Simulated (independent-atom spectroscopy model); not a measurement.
Simulated without chemical shifts from Dirac-Slater cross sections, dipole angular factors and TPP-2M paths; analyser transmission is flat. The TPP-2M gap parameter is set to 0, which shortens the paths if the solid is an insulator. Listed are full shells bound by more than 14 eV, with kinetic energy above 150 eV and area above 1 % of the strongest (a doublet is listed only if both partners pass the cuts on binding and kinetic energy, and then whole if its stronger partner passes 1 %); Auger lines and the 2s levels of N, O and F are left out, and shallow levels are bands in real solids. Conditions: photon energy 1486.7 eV, 90° between source and analyser; density 10.945 g/cm³.

Question: Which composition gives this spectrum?

| binding energy (eV) | relative intensity |
| --- | --- |
| 16.9 | 13.4 |
| 17.7 | 9.4 |
| 51.7 | 5.4 |
| 65.3 | 2.3 |
| 71.2 | 39.8 |
| 73.5 | 25.6 |
| 74.5 | 31.3 |
| 101.7 | 2.4 |
| 122.9 | 8.0 |
| 314.6 | 47.4 |
| 331.6 | 31.6 |
| 443.9 | 100.0 |
| 451.4 | 68.9 |
| 519.4 | 21.8 |
| 609.1 | 7.6 |
| 665.3 | 62.0 |
| 703.2 | 29.4 |
| 725.4 | 6.6 |
| 827.2 | 20.4 |

In this model the signal per atom, relative to the largest, is 1.00 for the peak at 443.9, 0.948 for the peak at 314.6.

A. In₃Pt₄
B. InPt₃
C. In₉Pt₁₃
D. In₂Pt

Answer: D. Assignments: 16.9 In 4d5/2, 17.7 In 4d3/2, 51.7 Pt 5p3/2, 65.3 Pt 5p1/2, 71.2 Pt 4f7/2, 73.5 In 4p, 74.5 Pt 4f5/2, 101.7 Pt 5s, 122.9 In 4s, 314.6 Pt 4d5/2, 331.6 Pt 4d3/2, 443.9 In 3d5/2, 451.4 In 3d3/2, 519.4 Pt 4p3/2, 609.1 Pt 4p1/2, 665.3 In 3p3/2, 703.2 In 3p1/2, 725.4 Pt 4s, 827.2 In 3s. Intensity over signal per atom gives In 100.0/1.00 ≈ 100, Pt 47.4/0.948 ≈ 50, in the ratio 2 : 1.
